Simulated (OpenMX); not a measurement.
TiAs:

```
CELL_PARAMETERS angstrom
3.68019 0.00000 0.00000
-1.84009 3.18714 0.00000
0.00000 0.00000 6.02367
ATOMIC_POSITIONS crystal
As 0.33333 0.66667 0.25000
As 0.66667 0.33333 0.75000
Ti 0.00000 0.00000 0.00000
Ti 0.00000 0.00000 0.50000
```

The cell is a database's computed one.

| Item | Value |
| --- | --- |
| Program | OpenMX 3.8.5 |
| Task | single point |
| Functional | PBE |
| Potentials or basis | OpenMX 2013 PBE set, As7.0-s3p2d2, Ti7.0-s3p2d2, grid cutoff 500 Ry |
| k mesh | 9 × 9 × 5 |
| Occupations | fermi-dirac, width 0.05 eV |
| Spin | no spin polarisation |

On this cell: pressure 1.2 GPa; largest force 0.045 eV/Å; band gap on the k mesh none (metal or under the smearing width).

The same run follows on a disturbed copy (atoms moved at random, drawn with an rms of 0.05 Å):

```
As Ti
1.0
     3.68019    0.00000    0.00000
    -1.84009    3.18714    0.00000
     0.00000    0.00000    6.02367
As Ti
2 2
Direct
  0.34565 0.66954 0.24646
  0.68048 0.34792 0.75320
  0.99126 0.99308 0.99752
  0.00378 0.00674 0.48263
```

What does the disturbed cell give?

The energy (extrapolated to zero smearing) moves by +21.8 meV/atom; pressure 1.8 GPa; largest force 1.050 eV/Å; band gap on the k mesh none (metal or under the smearing width).

Forces on the atoms (eV/Å):
```
As  -0.455 -0.085 -0.186
As  -0.223 -0.444 -0.687
Ti   0.438  0.525 -0.151
Ti   0.233  0.009  1.024
```

Caveats: the basis of atomic orbitals isn't converged, which shifts pressures, moduli and gaps.

Time and hardware: of two timed runs behind this (PBE single point; inputs of 4 atoms), the shorter took 4.3 min of wall time and the longer 4.4 min, on one thread of Arm Neoverse V1. Launch command: `openmx TiAs.dat -nt 1 > TiAs.std`. The hosts were shared with other jobs, which can slow a run.
